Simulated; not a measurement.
# Perturbing TlF3

Base: a structure deposited in the COD, its atoms then relaxed with PBE in this cell.

```yaml
crystal:
  lattice:
    - [5.82500, 0.00000, 0.00000]
    - [0.00000, 7.02400, 0.00000]
    - [0.00000, 0.00000, 4.85100]
  atoms:
    - { symbol: Tl, position: [0.37191, 0.25000, 0.03723] }
    - { symbol: Tl, position: [0.12809, 0.75000, 0.53723] }
    - { symbol: Tl, position: [0.87191, 0.25000, 0.46277] }
    - { symbol: Tl, position: [0.62809, 0.75000, 0.96277] }
    - { symbol: F, position: [0.52766, 0.25000, 0.62244] }
    - { symbol: F, position: [0.97234, 0.75000, 0.12244] }
    - { symbol: F, position: [0.02766, 0.25000, 0.87756] }
    - { symbol: F, position: [0.47234, 0.75000, 0.37756] }
    - { symbol: F, position: [0.16735, 0.06595, 0.34297] }
    - { symbol: F, position: [0.33265, 0.93405, 0.84297] }
    - { symbol: F, position: [0.66735, 0.43405, 0.15703] }
    - { symbol: F, position: [0.83265, 0.56595, 0.65703] }
    - { symbol: F, position: [0.83265, 0.93405, 0.65703] }
    - { symbol: F, position: [0.66735, 0.06595, 0.15703] }
    - { symbol: F, position: [0.33265, 0.56595, 0.84297] }
    - { symbol: F, position: [0.16735, 0.43405, 0.34297] }
```

Atom numbers follow the list; atoms alike are taken as one site, whose name carries the number of the first.

All values are calculated (DFT, PBE, plane waves and PAW, scalar-relativistic, 420 eV cutoff, Γ-centred 4×3×5 k-points, Fermi–Dirac smearing 0.02 eV), not measured.

**Question.** Variant: xy engineering shear strain of -2 %, ions relaxed. What happens to the gradients (10²¹ V/m²)?

**Answer.** 

```tsv
site	atoms	V_zz base	η base	V_zz variant	η variant
Tl	1, 2, 3, 4	-14.17	0.08	-14.21	0.09
F5	5, 6, 7, 8	14.42	0.62	14.41	0.63
F9	9, 10, 13, 14	-11.57	0.11	-11.56	0.15
F11	11, 12, 15, 16	-11.57	0.11	-11.60	0.12
```

The largest change of V_zz is on Tl, from -14.17 to -14.21. The number of symmetry-distinct sites goes from 3 to 4.

Spin–orbit coupling is left out, which by the program's warning shifts gradients at and beside heavy atoms such as Tl by some per cent, and by up to a factor of two.
For the base: At this cell the PBE pressure is 7 GPa, so with PBE the cell would grow if it were relaxed.
For the variant: At this changed cell the PBE pressure is 7 GPa.

Cost: of two timed runs behind this (inputs of 16 atoms), the shorter needed 65 s of wall time and the longer 78 s, on one thread of Arm Neoverse V1. Launch command: `dft run input.yaml --threads 1 --pin off --max-ram 3072MiB --backend cpu --events-out ev --progress --plain --runs-dir out`. The hosts were shared, so the times are rough. The program was a development build.
